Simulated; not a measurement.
# TaF3 (Pm-3m): notebook

The runs below take TaF3 through band structure, single point, equation of state, with LDA, r2SCAN.

All numbers are computed with an electronic-structure code; they aren't measurements. Logs are shortened: lines on timing, memory, paths and dates and some standing lists are left out, and cuts for length are marked.

### 1 Starting point

The structure is cubic, space group Pm-3m (No. 221). Conventional cell: a = 3.901 Å, b = 3.901 Å, c = 3.901 Å, α = 90.00°, β = 90.00°, γ = 90.00°. Ta (site symmetry m-3m) is surrounded by 6 F at 1.95 Å. F (site symmetry 4/mmm) is surrounded by 2 Ta at 1.95 Å.

### 2 Band structure, LDA

The input, input.yaml:

```yaml
crystal:
  lattice:
    - [3.9012, 0.0, 0.0]
    - [0.0, 3.9012, 0.0]
    - [0.0, 0.0, 3.9012]
  atoms:
    - { symbol: Ta, position: [0.0, 0.0, 0.0] }
    - { symbol: F, position: [0.0, 0.0, 0.5] }
    - { symbol: F, position: [0.0, 0.5, 0.0] }
    - { symbol: F, position: [0.5, 0.0, 0.0] }
hamiltonian:
  xc: lda
  pseudopotentials: { kind: paw }
kpoints:
  mp_grid: { grid: [7, 7, 7] }
  band_path:
    path:
      - [[0.0, 0.0, 0.0], [0.0, 0.5, 0.0], [0.5, 0.5, 0.0], [0.0, 0.0, 0.0], [0.5, 0.5, 0.5], [0.0, 0.5, 0.0]]
      - [[0.5, 0.5, 0.0], [0.5, 0.5, 0.5]]
    npoints: 14
scf:
  occupations: { method: fermi_dirac, width: 0.05 }
  n_extra_bands: 10
output:
  forces: true
  stress: true
  eigenvalues: true
  fatbands: true
```

Potentials or basis: built-in PAW.

On the command line:

```console
> dft run input.yaml --threads 2 --pin off --max-ram 5632MiB --backend cpu --events-out ev --progress --plain --runs-dir out
```

The program printed:

```text
Warning: RAYON_NUM_THREADS=2 ignored (pool sized by the plan → 2); use --threads N
scf.n_extra_bands = 10 over 17 filled bands (N_el = 34.0): the run solves 27 bands
Engine: dft, x86_64-unknown-linux-gnu
Pseudopotentials: kind: paw
Pseudopotential: Ta, paw, valence charge 13, recommended cutoff 420 eV (normal), Ta.paw
Pseudopotential: F, paw, valence charge 7, recommended cutoff 420 eV (normal), F.paw
Functional definition: SPW92
  exchange = slater_x
  correlation = pw_c
Crystal: 4 atoms, lattice volume = 59.374 Å³
Basis set: ecut = 420 eV, 1189 PW (Γ)
Bands: 27, of which v1, the nominal top of the filled ones, is band 17 counted from 1 (16 counted from 0)
Symmetry: 48 space group operations
Space group: Pm-3m (ITA 221), of the structure as read, at distance tolerance 3.9e-5 Å
k-points: 20 of 343
Non-local potential: Ta, projectors of the file, l = 0: 3, l = 1: 2, l = 2: 2, l = 3: 1
Non-local potential: F, projectors of the file, l = 0: 2, l = 1: 2, l = 2: 1
PAW form: soft (Blöchl's): semilocal exchange-correlation on the pseudo side does not see the compensation charge
PAW frozen core: Ta, regenerated for the run's functional, and the local potential with it (the file was generated under x = pbe(κ = 0.804, μ = 0.2195149727645171), c = pbe(β = 0.06672455060314922))
PAW frozen core: F, regenerated for the run's functional, and the local potential with it (the file was generated under x = pbe(κ = 0.804, μ = 0.2195149727645171), c = pbe(β = 0.06672455060314922))
PAW one-centre angular grid: Ta, 590 points (default); XC on 64 Gauss nodes
PAW one-centre angular grid: F, 110 points (default); XC on 64 Gauss nodes
Initial density: superposition of atomic densities (neutral atoms: chi_scale 0, normalization atom), corrected by the library's trained network
Initial wavefunctions: pseudopotential atomic-orbital guess
Functional: x = slater, c = lda
SCF iter   1: F=—  HF=-12064.856272 eV  |F-HF|=—  |Δ(HF+E_count)|=         —  Δρ=2.00e-2  dr2=1.61e-1  ethr=1.77e-3  ⟨swp⟩=6.0  Hψ=2590  notcnv=0  defer=9
preconditioner: auto → LDOS  [metal: Δε(μ)=0.027 eV  Ē_g=18.684 eV  σ=0.050 eV  W_gap=0.13  n_scr=18 (ndim 8)  ℏωp=24.6 eV  f_vac=0.260  D(μ)=4.39/eV (n_scr^D=56)  β→1.0]
SCF iter   2: F=—  HF=-12064.816553 eV  |F-HF|=—  |Δ(HF+E_count)|=   3.97e-2  Δρ=7.90e-3  dr2=1.90e-2  ethr=4.73e-4  ⟨swp⟩=2.1  Hψ=1037  notcnv=0  defer=58
SCF iter   3: F=—  HF=-12064.811779 eV  |F-HF|=—  |Δ(HF+E_count)|=   4.77e-3  Δρ=3.33e-3  dr2=5.53e-3  ethr=5.58e-5  ⟨swp⟩=2.1  Hψ=864  notcnv=0  defer=58
SCF iter   4: F=—  HF=-12064.810579 eV  |F-HF|=—  |Δ(HF+E_count)|=   1.20e-3  Δρ=9.00e-4  dr2=6.17e-4  ethr=1.63e-5  ⟨swp⟩=2.5  Hψ=721  notcnv=0  defer=58
SCF iter   5: F=—  HF=-12064.810421 eV  |F-HF|=—  |Δ(HF+E_count)|=   1.58e-4  Δρ=1.46e-4  dr2=1.21e-5  ethr=1.82e-6  ⟨swp⟩=2.4  Hψ=730  notcnv=0  defer=58
SCF iter   6: F=—  HF=-12064.810416 eV  |F-HF|=—  |Δ(HF+E_count)|=   5.25e-6  Δρ=1.79e-5  dr2=3.48e-7  ethr=3.57e-8  ⟨swp⟩=2.4  Hψ=720  notcnv=0  defer=58
SCF iter   7: F=—  HF=-12064.810416 eV  |F-HF|=—  |Δ(HF+E_count)|=   1.84e-7  Δρ=9.17e-6  dr2=1.07e-7  ethr=2.94e-10  ⟨swp⟩=8.9  Hψ=2294  notcnv=0
SCF iter   8: F=-12064.810416 eV  HF=-12064.810416 eV  |F-HF|=1.80e-10  |Δ(HF+E_count)|=   8.39e-9  Δρ=7.18e-7  dr2=4.15e-10  ethr=2.94e-10  ⟨swp⟩=4.0  Hψ=1527  notcnv=0
SCF 1 converged in 8 iterations: F = -12064.810416 eV  dr2 = 4.15e-10
NSCF: frozen V_eff on 86 k-points
SCF converged after 8 iterations
Free energy (F): -12064.810416 eV
Harris-Foulkes:  -12064.810416 eV  (|F-HF|=1.80e-10)
Internal energy: -12064.777172 eV  (E = F + TS)
E sigma→0 (E₀):  -12064.793794 eV
Entropy (-TS):   -0.033244 eV (-8.311 meV/atom)
Fermi energy:    9.662691 eV
--- Per-component energies (eV) ---
  E_band       = -384.723457
  E_kinetic    = 992.100449
  E_local      = -3352.512681  (includes V_loc(G=0)·N_el)
  E_nonlocal   = 250.011483
  E_hartree    = 1276.860322
  E_xc         = -450.245933
  E_vxc        = -506.102157  (∫ρ·V_xc dr)
  E_paw        = -8714.172104  (= ΣΔE_a)
  E_vpaw       = -321.947751  (= ΣTr[D̂ρ^β])
  E_aug_tail   = 0.005814  (compensation charges beyond the density's cutoff)
  E_ewald      = -2067.423180
  E_core_change = 0.598658  (= ΣΔE_core)
  E_smearing   = -0.033244  (= −TS)
  E_closure    = -0.000000  (closes the sum)
  Σ components = -12064.810416   (vs F -12064.810416, Δ=0.00e0)
--- Forces (eV/Å), atoms counted from 1 ---
  atom   1  Ta     0.00000000    -0.00000000    -0.00000000
  atom   2  F      0.00000000     0.00000000    -0.00000000
  atom   3  F      0.00000000     0.00000000    -0.00000000
  atom   4  F     -0.00000000    -0.00000000    -0.00000000
  max |Σ_I F_I| component: 2.71e-29 eV/Å
--- Stress (GPa, compression-positive) ---
       15.654306       0.000000       0.000000
        0.000000      15.654306       0.000000
        0.000000       0.000000      15.654306
  P = ⅓ Tr σ = 15.6543 GPa (156.543 kbar)
--- Band table (eV; the first three rows and the last of 20) ---
  k-point 0: bands = ["-60.4228", "-27.2790", "-27.2790", "-27.2790", "-18.9169", "-18.5935", "-18.5935", "-0.4075", "-0.4075", "-0.4075", "0.5466", "0.5466", "0.5466", "0.5803", "0.5803", "0.5803", "8.4106", "8.4106", "8.4106", "9.0325", "12.2803", "12.2803", "18.0319", "18.0319", "18.4726", "18.8958", "18.8958"]
  k-point 1: bands = ["-60.4226", "-27.3507", "-27.2778", "-27.2778", "-18.8576", "-18.5921", "-18.4243", "-0.7986", "-0.3991", "-0.3991", "0.2768", "0.4199", "0.4199", "0.5201", "0.5714", "0.5714", "8.4272", "8.7173", "8.7173", "9.3401", "12.3054", "12.8117", "16.6512", "18.2025", "18.4778", "18.9951", "18.9951"]
  k-point 2: bands = ["-60.4219", "-27.5040", "-27.2752", "-27.2752", "-18.8146", "-18.5890", "-17.9383", "-1.9194", "-0.3705", "-0.3705", "-0.0124", "0.1270", "0.1270", "0.4585", "0.5747", "0.5747", "8.4647", "9.4067", "9.4067", "10.1271", "12.3592", "13.3756", "15.5980", "18.6217", "19.0363", "19.3527", "19.3527"]
  k-point 19: bands = ["-60.4187", "-27.6068", "-27.6064", "-27.6064", "-17.5055", "-17.4876", "-17.4876", "-2.8154", "-2.8154", "-2.7726", "-1.5502", "-1.5298", "-1.5298", "1.1650", "1.1650", "1.1832", "11.2828", "11.3342", "11.3342", "13.2372", "15.8729", "16.5492", "16.5492", "17.0717", "17.0717", "18.4879", "18.4879"]
```

Run time: 1.8 s. Hardware: 2 threads of Intel Xeon 6975P-C (Granite Rapids), shared host; peak memory 0.35 GiB.

Results:

- Free energy: -12064.8104 eV
- Pressure: 15.7 GPa
- Band gap on the k mesh: none (metal or under the smearing width)

Levels at the corners of the path, in eV from the Fermi level:
| point | band 15 | band 16 | band 17 | band 18 | band 19 | band 20 |
| --- | --- | --- | --- | --- | --- | --- |
| Γ | -9.08 | -9.08 | -1.25 | -1.25 | -1.25 | -0.63 |
| X | -9.08 | -9.08 | -1.16 | 0.39 | 0.39 | 2.18 |
| M | -9.51 | -8.45 | 0.50 | 0.50 | 1.50 | 3.31 |
| Γ | -9.08 | -9.08 | -1.25 | -1.25 | -1.25 | -0.63 |
| R | -8.44 | -8.44 | 1.82 | 1.82 | 1.82 | 3.42 |
| X | -9.08 | -9.08 | -1.16 | 0.39 | 0.39 | 2.18 |
| M | -9.51 | -8.45 | 0.50 | 0.50 | 1.50 | 3.31 |
| R | -8.44 | -8.44 | 1.82 | 1.82 | 1.82 | 3.42 |

Caveat: the pressure holds a Pulay correction of +0.8 GPa for the finite cutoff; spin-orbit coupling is left out, which moves the levels of the heavy elements; the PAW data sets come from PBE, with cores solved anew for the run's functional, which leaves a small shift of forces and pressure.

### 3 Single point, LDA, 13.95 Å³/atom (volume scaled by 0.94)

The input, input.yaml:

```yaml
crystal:
  lattice:
    - [3.8215613273, 0.0, 0.0]
    - [0.0, 3.8215613273, 0.0]
    - [0.0, 0.0, 3.8215613273]
  atoms:
    - { symbol: Ta, position: [0.0, 0.0, 0.0] }
    - { symbol: F, position: [0.0, 0.0, 0.5] }
    - { symbol: F, position: [0.0, 0.5, 0.0] }
    - { symbol: F, position: [0.5, 0.0, 0.0] }
hamiltonian:
  xc: lda
  pseudopotentials: { kind: paw }
kpoints:
  mp_grid: { grid: [7, 7, 7] }
scf:
  occupations: { method: fermi_dirac, width: 0.05 }
output:
  forces: true
  stress: true
  eigenvalues: true
```

Potentials or basis: built-in PAW.

On the command line:

```console
> dft run input.yaml --threads 2 --pin off --max-ram 5632MiB --backend cpu --events-out ev --progress --plain --runs-dir out
```

It took 0.53 s on 2 threads of Intel Xeon 6975P-C (Granite Rapids), shared host; peak memory 0.33 GiB.

It converged, with:

| Item | Value |
| --- | --- |
| Free energy | -12064.3202 eV |
| Pressure | 29.2 GPa |
| Band gap on the k mesh | none (metal or under the smearing width) |

Caveat: the pressure holds a Pulay correction of +0.9 GPa for the finite cutoff; the PAW data sets come from PBE, with cores solved anew for the run's functional, which leaves a small shift of forces and pressure.

### 4 Single point, LDA, 14.25 Å³/atom (volume scaled by 0.96)

Changes to input.yaml since step 3:

```diff
@@ -2,5 +2,5 @@
   lattice:
-    - [3.8215613273, 0.0, 0.0]
-    - [0.0, 3.8215613273, 0.0]
-    - [0.0, 0.0, 3.8215613273]
+    - [3.8484746178, 0.0, 0.0]
+    - [0.0, 3.8484746178, 0.0]
+    - [0.0, 0.0, 3.8484746178]
   atoms:
```

On the command line:

```console
> dft run input.yaml --threads 2 --pin off --max-ram 5632MiB --backend cpu --events-out ev --progress --plain --runs-dir out
```

Wall time 0.58 s (2 threads of Intel Xeon 6975P-C (Granite Rapids), shared host); peak memory 0.32 GiB.

It converged, with:

* Free energy: -12064.5176 eV
* Pressure: 24.2 GPa
* Band gap on the k mesh: none (metal or under the smearing width)

Caveat: the pressure holds a Pulay correction of +0.8 GPa for the finite cutoff; the PAW data sets come from PBE, with cores solved anew for the run's functional, which leaves a small shift of forces and pressure.

### 5 Single point, LDA, 14.55 Å³/atom (volume scaled by 0.98)

Changes to input.yaml since step 4:

```diff
@@ -2,5 +2,5 @@
   lattice:
-    - [3.8484746178, 0.0, 0.0]
-    - [0.0, 3.8484746178, 0.0]
-    - [0.0, 0.0, 3.8484746178]
+    - [3.8750166607, 0.0, 0.0]
+    - [0.0, 3.8750166607, 0.0]
+    - [0.0, 0.0, 3.8750166607]
   atoms:
@@ -21 +21,5 @@
   eigenvalues: true
+  write_density: true
+  write_potential: true
+  elf: true
+  volumetric_format: npy
```

On the command line:

```console
> dft run input.yaml --threads 2 --pin off --max-ram 5632MiB --backend cpu --events-out ev --progress --plain --runs-dir out
```

Wall time 0.67 s (2 threads of Intel Xeon 6975P-C (Granite Rapids), shared host); peak memory 0.34 GiB.

It converged, with:

* Free energy: -12064.6799 eV
* Pressure: 19.7 GPa
* Band gap on the k mesh: none (metal or under the smearing width)

Caveat: the pressure holds a Pulay correction of +0.8 GPa for the finite cutoff; the PAW data sets come from PBE, with cores solved anew for the run's functional, which leaves a small shift of forces and pressure.

### 6 Single point, LDA, 14.84 Å³/atom

Changes to input.yaml since step 5:

```diff
@@ -2,5 +2,5 @@
   lattice:
-    - [3.8750166607, 0.0, 0.0]
-    - [0.0, 3.8750166607, 0.0]
-    - [0.0, 0.0, 3.8750166607]
+    - [3.9012, 0.0, 0.0]
+    - [0.0, 3.9012, 0.0]
+    - [0.0, 0.0, 3.9012]
   atoms:
@@ -21,5 +21 @@
   eigenvalues: true
-  write_density: true
-  write_potential: true
-  elf: true
-  volumetric_format: npy
```

Potentials or basis: built-in PAW.

On the command line:

```console
> dft run input.yaml --threads 2 --pin off --max-ram 5632MiB --backend cpu --events-out ev --progress --plain --runs-dir out
```

It took 0.6 s on 2 threads of Intel Xeon 6975P-C (Granite Rapids), shared host; peak memory 0.34 GiB.

Results (log left out):

| Property | Result |
| --- | --- |
| Free energy | -12064.8104 eV |
| Pressure | 15.7 GPa |
| Band gap on the k mesh | none (metal or under the smearing width) |

Caveat: the pressure holds a Pulay correction of +0.8 GPa for the finite cutoff; the PAW data sets come from PBE, with cores solved anew for the run's functional, which leaves a small shift of forces and pressure.

### 7 Single point, LDA, 15.14 Å³/atom (volume scaled by 1.02)

Changes to input.yaml since step 6:

```diff
@@ -2,5 +2,5 @@
   lattice:
-    - [3.9012, 0.0, 0.0]
-    - [0.0, 3.9012, 0.0]
-    - [0.0, 0.0, 3.9012]
+    - [3.9270365145, 0.0, 0.0]
+    - [0.0, 3.9270365145, 0.0]
+    - [0.0, 0.0, 3.9270365145]
   atoms:
```

On the command line:

```console
> dft run input.yaml --threads 2 --pin off --max-ram 5632MiB --backend cpu --events-out ev --progress --plain --runs-dir out
```

Wall time 0.58 s (2 threads of Intel Xeon 6975P-C (Granite Rapids), shared host); peak memory 0.33 GiB.

The run converged. Its results:

- Free energy: -12064.9130 eV
- Pressure: 12.0 GPa
- Band gap on the k mesh: none (metal or under the smearing width)

Caveat: the pressure holds a Pulay correction of +0.8 GPa for the finite cutoff; the PAW data sets come from PBE, with cores solved anew for the run's functional, which leaves a small shift of forces and pressure.

### 8 Single point, LDA, 15.44 Å³/atom (volume scaled by 1.04)

Changes to input.yaml since step 7:

```diff
@@ -2,5 +2,5 @@
   lattice:
-    - [3.9270365145, 0.0, 0.0]
-    - [0.0, 3.9270365145, 0.0]
-    - [0.0, 0.0, 3.9270365145]
+    - [3.9525374662, 0.0, 0.0]
+    - [0.0, 3.9525374662, 0.0]
+    - [0.0, 0.0, 3.9525374662]
   atoms:
@@ -21 +21,5 @@
   eigenvalues: true
+  write_density: true
+  write_potential: true
+  elf: true
+  volumetric_format: npy
```

On the command line:

```console
> dft run input.yaml --threads 2 --pin off --max-ram 5632MiB --backend cpu --events-out ev --progress --plain --runs-dir out
```

It took 0.71 s on 2 threads of Intel Xeon 6975P-C (Granite Rapids), shared host; peak memory 0.34 GiB.

Results (log left out):

```yaml
Free_energy: -12064.9893 eV
Pressure: 8.7 GPa
Band_gap_on_the_k_mesh: none (metal or under the smearing width)
```

Caveat: the pressure holds a Pulay correction of +0.8 GPa for the finite cutoff; the PAW data sets come from PBE, with cores solved anew for the run's functional, which leaves a small shift of forces and pressure.

### 9 Single point, LDA, 15.73 Å³/atom (volume scaled by 1.06)

Changes to input.yaml since step 8:

```diff
@@ -2,5 +2,5 @@
   lattice:
-    - [3.9525374662, 0.0, 0.0]
-    - [0.0, 3.9525374662, 0.0]
-    - [0.0, 0.0, 3.9525374662]
+    - [3.9777135428, 0.0, 0.0]
+    - [0.0, 3.9777135428, 0.0]
+    - [0.0, 0.0, 3.9777135428]
   atoms:
@@ -21,5 +21 @@
   eigenvalues: true
-  write_density: true
-  write_potential: true
-  elf: true
-  volumetric_format: npy
```

Potentials or basis: built-in PAW.

On the command line:

```console
> dft run input.yaml --threads 2 --pin off --max-ram 5632MiB --backend cpu --events-out ev --progress --plain --runs-dir out
```

Wall time 0.57 s (2 threads of Intel Xeon 6975P-C (Granite Rapids), shared host); peak memory 0.33 GiB.

Results (log left out):

```yaml
Free_energy: -12065.0428 eV
Pressure: 5.7 GPa
Band_gap_on_the_k_mesh: none (metal or under the smearing width)
```

Caveat: the pressure holds a Pulay correction of +0.8 GPa for the finite cutoff; the PAW data sets come from PBE, with cores solved anew for the run's functional, which leaves a small shift of forces and pressure.

### 10 Equation of state, LDA

This step only gathers the single runs of the series.

Results:

- Equilibrium volume: 16.41 Å³/atom (rough: see the caveat)
- Bulk modulus: 124 GPa (rough)

Energy against volume, from the lowest point:
```tsv
volume (Å³/atom)	energy (meV/atom)
13.953	180.66
14.250	131.31
14.547	90.72
14.843	58.10
15.140	32.45
15.437	13.37
15.734	0.00
```

Caveat: the minimum lies near or beyond the end of the volumes run.

### 11 Band structure, r2SCAN

The input, input.yaml:

```yaml
crystal:
  lattice:
    - [3.9012, 0.0, 0.0]
    - [0.0, 3.9012, 0.0]
    - [0.0, 0.0, 3.9012]
  atoms:
    - { symbol: Ta, position: [0.0, 0.0, 0.0] }
    - { symbol: F, position: [0.0, 0.0, 0.5] }
    - { symbol: F, position: [0.0, 0.5, 0.0] }
    - { symbol: F, position: [0.5, 0.0, 0.0] }
hamiltonian:
  xc: r2scan
  pseudopotentials: { kind: paw }
kpoints:
  mp_grid: { grid: [7, 7, 7] }
  band_path:
    path:
      - [[0.0, 0.0, 0.0], [0.0, 0.5, 0.0], [0.5, 0.5, 0.0], [0.0, 0.0, 0.0], [0.5, 0.5, 0.5], [0.0, 0.5, 0.0]]
      - [[0.5, 0.5, 0.0], [0.5, 0.5, 0.5]]
    npoints: 14
scf:
  occupations: { method: fermi_dirac, width: 0.05 }
  n_extra_bands: 10
output:
  forces: true
  stress: true
  eigenvalues: true
  fatbands: false
```

On the command line:

```console
> dft run input.yaml --threads 2 --pin off --max-ram 5632MiB --backend cpu --events-out ev --progress --plain --runs-dir out
```

Wall time 2.6 s (2 threads of Intel Xeon 6975P-C (Granite Rapids), shared host); peak memory 0.47 GiB.

The run converged. Its results:

- Free energy: -12374.6299 eV
- Pressure: 22.4 GPa
- Band gap on the k mesh: none (metal or under the smearing width)

Levels at the corners of the path, in eV from the Fermi level:
```tsv
point	band 14	band 15	band 16	band 17	band 18	band 19	band 20	band 21
Γ	-9.82	-9.82	-9.82	-1.23	-1.23	-1.23	-0.52	2.89
X	-10.02	-9.83	-9.83	-1.14	0.37	0.37	2.23	2.52
M	-10.26	-10.26	-9.23	0.47	0.47	1.48	3.66	4.53
Γ	-9.82	-9.82	-9.82	-1.23	-1.23	-1.23	-0.52	2.89
R	-9.22	-9.22	-9.22	1.78	1.78	1.78	3.38	7.82
X	-10.02	-9.83	-9.83	-1.14	0.37	0.37	2.23	2.52
M	-10.26	-10.26	-9.23	0.47	0.47	1.48	3.66	4.53
R	-9.22	-9.22	-9.22	1.78	1.78	1.78	3.38	7.82
```

Caveat: spin-orbit coupling is left out, which moves the levels of the heavy elements; the PAW data sets come from PBE, with cores solved anew for the run's functional, which leaves a small shift of forces and pressure.

### 12 The runs side by side

| task | level | cutoff (eV) | points for each segment of the path | gap on the mesh (eV) | pressure (GPa) |
| --- | --- | --- | --- | --- | --- |
| band structure | LDA | 420 | 14 | none | 15.7 |
| equation of state | LDA | 420 | - | - | - |
| band structure | r2SCAN | 500 | 14 | none | 22.4 |

Alike in all rows: potentials or basis built-in PAW; no spin polarisation; cell as given; k mesh 7 × 7 × 7; smearing fermi-dirac 0.05 eV.

Caveats: spin-orbit coupling is left out, which moves the levels of the heavy elements (some runs); the PAW data sets come from PBE, with cores solved anew for the run's functional, which leaves a small shift of forces and pressure (some runs); the minimum lies near or beyond the end of the volumes run (some runs).

Absolute energies hang on the potentials; compare differences alone.
